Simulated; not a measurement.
## YTl: convergence with ecutrho ratio

Input of the first run (ecutrho ratio 4); the others differ in this setting and in those tied to it:

File input.yaml:

```yaml
crystal:
  lattice:
    - [3.751, 0.0, 0.0]
    - [0.0, 3.751, 0.0]
    - [0.0, 0.0, 3.751]
  atoms:
    - { symbol: Tl, position: [0.0, 0.0, 0.0] }
    - { symbol: "Y", position: [0.5, 0.5, 0.5] }
hamiltonian:
  xc: r2scan
  pseudopotentials: { kind: paw_fr }
magnetization:
  noncollinear: true
  spin_orbit: true
kpoints:
  mp_grid: { grid: [6, 6, 6] }
scf:
  occupations: { method: cold, width: 0.05 }
output:
  forces: true
  stress: true
  eigenvalues: true
basis:
  ecutrho_ratio: 4
```

Potentials or basis: built-in PAW.

Run with:

```bash
$ dft run input.yaml --threads 2 --pin off --max-ram 5632MiB --backend cpu --events-out ev --progress --plain --runs-dir out
```

Hardware: 2 threads of Arm Neoverse V2, on a shared host.

| ecutrho ratio | energy less the tightest run, at zero smearing (meV/atom) | SCF cycles | CPU time (s) | peak memory (GiB) |
| --- | --- | --- | --- | --- |
| 4 | 0.00 | 8 | 15 | 0.6 |
| 5 | 0.00 | 8 | 16 | 0.64 |
| 6 | 0.00 | 8 | 18 | 0.72 |
| 8 | 0.00 | 8 | 21 | 0.84 |
| 10 | 0.00 | 8 | 28 | 1 |
| 12 | 0.00 | 8 | 29 | 1.1 |

Against the tightest run, the energy stays within 1 meV/atom from 4 on. The tightest run that finished is the yardstick and may itself not be fully converged.
